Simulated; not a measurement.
Structure from Materials Project entry mp-506 (possibly hypothetical), not relaxed further.

Input and log of a run on MgPd: DFT, PBEsol, all-electron LAPW, scalar-relativistic.

Command: `dft run input.yaml --threads 1 --pin off --max-ram 2048MiB --backend cpu --events-out ev --progress --plain --runs-dir out` The run took 22 s on 1 thread of Intel(R) Xeon(R) 6975P-C (Granite Rapids), with other jobs on the host.

```yaml
crystal:
  lattice:
    - [3.15538393, 0.0, 0.0]
    - [0.0, 3.15538393, 0.0]
    - [0.0, 0.0, 3.15538393]
  atoms:
    - { symbol: Mg, position: [0.0, 0.0, 0.0] }
    - { symbol: Pd, position: [0.5, 0.5, 0.5] }
kpoints:
  mp_grid: { grid: [13, 13, 13] }
  band_path:
    path:
      - [0.0, 0.0, 0.0]
      - [0.0, 0.5, 0.0]
      - [0.5, 0.5, 0.0]
      - [0.0, 0.0, 0.0]
      - [0.5, 0.5, 0.5]
      - [0.0, 0.5, 0.0]
      - [0.5, 0.5, 0.5]
      - [0.5, 0.5, 0.0]
    npoints: 14
scf:
  occupations: { method: fermi_dirac, width: 0.08 }
hamiltonian:
  xc: pbesol
  pseudopotentials: { kind: all_electron, lapw: { basis_error: 0.00025 } }
output:
  forces: true
  stress: true
  eigenvalues: true
  fatbands: true
  populations: true
  dos: { projected: true, de: 0.2, e_range: [-14, 8] }
```

Output:

```
Mg: projections on atomic orbitals take those of the free atom 1s2 2s2 2p6 3s2, of charge +0.00 (hamiltonian.pseudopotentials.projection_atoms)
Pd: projections on atomic orbitals take those of the free atom 1s2 2s2 2p6 3s2 3p6 3d10 4s2 4p6 4d10, of charge +0.00 (hamiltonian.pseudopotentials.projection_atoms)
LAPW: plane waves up to 8.201 Å⁻¹, error target 2.5e-4 eV per atom; small_component_spin mean_spin; Mg in spheres of 1.242 Å, 10 of its electrons in bands, Dirac shells []; Pd in spheres of 1.491 Å, 28 of its electrons in bands, Dirac shells []
Engine: dft
Pseudopotentials: kind: all_electron
Pseudopotential: Mg, LAPW, valence charge 10, Koelling and Harmon's equation, gaussian nucleus
Pseudopotential: Pd, LAPW, valence charge 28, Koelling and Harmon's equation, gaussian nucleus
Functional definition: PBEsol
  exchange = pbesol_x
  correlation = pbesol_c
Crystal: 2 atoms, lattice volume = 31.416 Å³
Basis set: ecut = 256.22073400478115 eV, 257 PW (Γ), exchange–correlation at level 2
Bands: 23, of which v1, the nominal top of the filled ones, is band 19 counted from 1 (18 counted from 0)
Symmetry: 48 space group operations
Space group: Pm-3m (ITA 221), of the structure as read, at distance tolerance 3.2e-5 Å
k-points: 84 of 2197
Non-local potential: Mg, projectors of the file, none
Non-local potential: Pd, projectors of the file, none
Initial density: superposition of atomic densities (chi_scale 0.1, normalization cell, long waves kept (reshape's long-wave potential 0.00 eV rms))
Initial wavefunctions: plane waves of lowest kinetic energy (no species holds an atomic orbital)
Functional: x = pbesol(κ = 0.804, μ = 0.12345679012345678), c = pbesol(β = 0.046)
iter 1 solved again at ethr=3.14e-3 eV; its pass at ethr=1.00e-1 eV (dr2=1.19e0 eV) is discarded
SCF iter   1: F=—  HF=-142683.658678 eV  |F-HF|=—  |Δ(HF+E_count)|=         —  Δρ=5.60e-2  dr2=1.20e0  ethr=3.14e-3  ⟨swp⟩=2.0  Hψ=12226  notcnv=0
preconditioner: auto → Kerker (q_TF=auto, 2.816 Å⁻¹)  [metal: Δε(μ)=0.041 eV  Ē_g=8.331 eV  σ=0.080 eV  W_gap=0.13  n_scr=18 (ndim 8)  ℏωp=22.9 eV  f_vac=0.000  D(μ)=0.73/eV (n_scr^D=6)]
SCF iter   2: F=—  HF=-142683.969705 eV  |F-HF|=—  |Δ(HF+E_count)|=   3.11e-1  Δρ=3.54e-2  dr2=5.80e-1  ethr=3.14e-3  ⟨swp⟩=3.0  Hψ=5794  notcnv=0
iter 3 solved again at ethr=5.00e-5 eV; its pass at ethr=1.53e-3 eV (dr2=1.90e-2 eV) is discarded
SCF iter   3: F=—  HF=-142681.562079 eV  |F-HF|=—  |Δ(HF+E_count)|=    2.41e0  Δρ=7.18e-3  dr2=1.89e-2  ethr=5.00e-5  ⟨swp⟩=2.0  Hψ=9430  notcnv=0
SCF iter   4: F=—  HF=-142681.544661 eV  |F-HF|=—  |Δ(HF+E_count)|=         —  Δρ=5.18e-3  dr2=7.43e-3  ethr=4.99e-5  ⟨swp⟩=2.0  Hψ=5551  notcnv=0
the basis was enlarged: its passes take 795.8 KiB over the memory plan, 1 of 1 planned eigensolver slots
SCF iter   5: F=—  HF=-142681.542064 eV  |F-HF|=—  |Δ(HF+E_count)|=   2.60e-3  Δρ=1.89e-3  dr2=1.29e-3  ethr=1.95e-5  ⟨swp⟩=2.0  Hψ=5549  notcnv=0
SCF iter   6: F=—  HF=-142681.542089 eV  |F-HF|=—  |Δ(HF+E_count)|=   2.55e-5  Δρ=4.31e-4  dr2=6.55e-5  ethr=3.39e-6  ⟨swp⟩=2.0  Hψ=5552  notcnv=0
SCF iter   7: F=—  HF=-142681.542047 eV  |F-HF|=—  |Δ(HF+E_count)|=   4.20e-5  Δρ=1.17e-4  dr2=3.12e-6  ethr=1.72e-7  ⟨swp⟩=2.0  Hψ=5552  notcnv=0
SCF iter   8: F=—  HF=-142681.542047 eV  |F-HF|=—  |Δ(HF+E_count)|=   1.20e-7  Δρ=6.64e-5  dr2=1.56e-6  ethr=8.21e-9  ⟨swp⟩=2.0  Hψ=5552  notcnv=0
SCF iter   9: F=—  HF=-142681.542046 eV  |F-HF|=—  |Δ(HF+E_count)|=   5.83e-7  Δρ=2.81e-5  dr2=3.81e-7  ethr=4.12e-9  ⟨swp⟩=2.0  Hψ=5552  notcnv=0
SCF iter  10: F=-142681.542046 eV  HF=-142681.542046 eV  |F-HF|=1.02e-7  |Δ(HF+E_count)|=   1.69e-7  Δρ=1.01e-5  dr2=6.49e-8  ethr=1.00e-9  ⟨swp⟩=2.0  Hψ=5552  notcnv=0
SCF 1 converged in 10 iterations: F = -142681.542046 eV  dr2 = 6.49e-8
NSCF: frozen V_eff on 99 k-points
SCF converged after 10 iterations
Free energy (F): -142681.542046 eV
Harris-Foulkes:  -142681.542046 eV  (|F-HF|=1.02e-7)
Internal energy: -142681.521860 eV  (E = F + TS)
E sigma→0 (E₀):  -142681.531953 eV
Entropy (-TS):   -0.020186 eV (-10.093 meV/atom)
Fermi energy:    14.259869 eV
--- Per-component energies (eV) ---
  E_band       = -3612.366079
  E_kinetic    = 148662.045695
  E_xc         = -4292.697770
  E_electrostatic = -287050.869785  (all electrons and nuclei)
  E_smearing   = -0.020186  (= −TS)
  E_closure    = 0.000000  (closes the sum)
  E_atoms      = -142673.979011  (free atoms, spherical and without spin; not in F)
  Σ components = -142681.542046   (vs F -142681.542046, Δ=0.00e0)
  Basis errors (estimates in eV, not in F): energy 6.4e-5 per atom: plane waves 5.4e-5 (2.8e-5 summed), levels above the bands 1.8e-41, relativity 4.5e-9, radial functions 1.1e-5, core shells 3.9e-9; eigenvalues (radial functions only) 5.1e-7; not estimated: angular momenta, meshes, grids; target (lapw.basis_error) 2.5e-4; muffin-tin radii Mg 1.242 Å, Pd 1.491 Å
--- Forces (eV/Å), atoms counted from 1 ---
  atom   1  Mg     0.00000000     0.00000000    -0.00000000
  atom   2  Pd    -0.00000000     0.00000000     0.00000000
  max |Σ_I F_I| component: 3.78e-30 eV/Å
--- Stress (GPa, compression-positive) ---
       -1.136419      -0.000000       0.000000
       -0.000000      -1.136419       0.000000
        0.000000       0.000000      -1.136419
  P = ⅓ Tr σ = -1.1364 GPa (-11.364 kbar)
--- Band table (eV; the first three rows and the last of 84) ---
  k-point 0: bands = ["-310.5019", "-310.5019", "-310.4886", "-310.4886", "-310.4886", "-70.1253", "-60.4136", "-35.8715", "-35.8715", "-35.8715", "-27.3575", "-27.3575", "-27.3575", "6.5540", "10.1617", "10.1617", "12.1739", "12.1739", "12.1739", "21.2630", "21.2630", "21.2630", "24.0664"]
  k-point 1: bands = ["-310.5019", "-310.5019", "-310.4886", "-310.4886", "-310.4886", "-70.1252", "-60.4135", "-35.8743", "-35.8713", "-35.8713", "-27.3588", "-27.3575", "-27.3575", "6.6530", "10.1815", "10.2037", "12.1234", "12.1234", "12.1795", "20.4100", "21.3991", "21.3991", "23.9916"]
  k-point 2: bands = ["-310.5019", "-310.5019", "-310.4886", "-310.4886", "-310.4886", "-70.1247", "-60.4133", "-35.8819", "-35.8706", "-35.8706", "-27.3624", "-27.3574", "-27.3574", "6.9441", "10.2372", "10.3210", "11.9882", "11.9882", "12.1953", "18.8842", "21.7885", "21.7885", "23.7823"]
  k-point 83: bands = ["-310.5019", "-310.5019", "-310.4886", "-310.4886", "-310.4886", "-70.1175", "-60.4100", "-35.9102", "-35.9101", "-35.9101", "-27.3756", "-27.3756", "-27.3755", "9.9847", "10.0230", "10.0230", "12.8556", "12.8556", "17.0517", "17.6646", "17.6646", "20.4613", "21.4832"]
--- Löwdin populations: 2 sites ---
  site symbol       q [e]
     0     Mg     11.4518
     1     Pd     45.7227
  spilling = 0.014233 (of n_electrons = 58.000000)
```

Spin polarisation is left out, and whether a magnetic state lies lower isn't shown here.
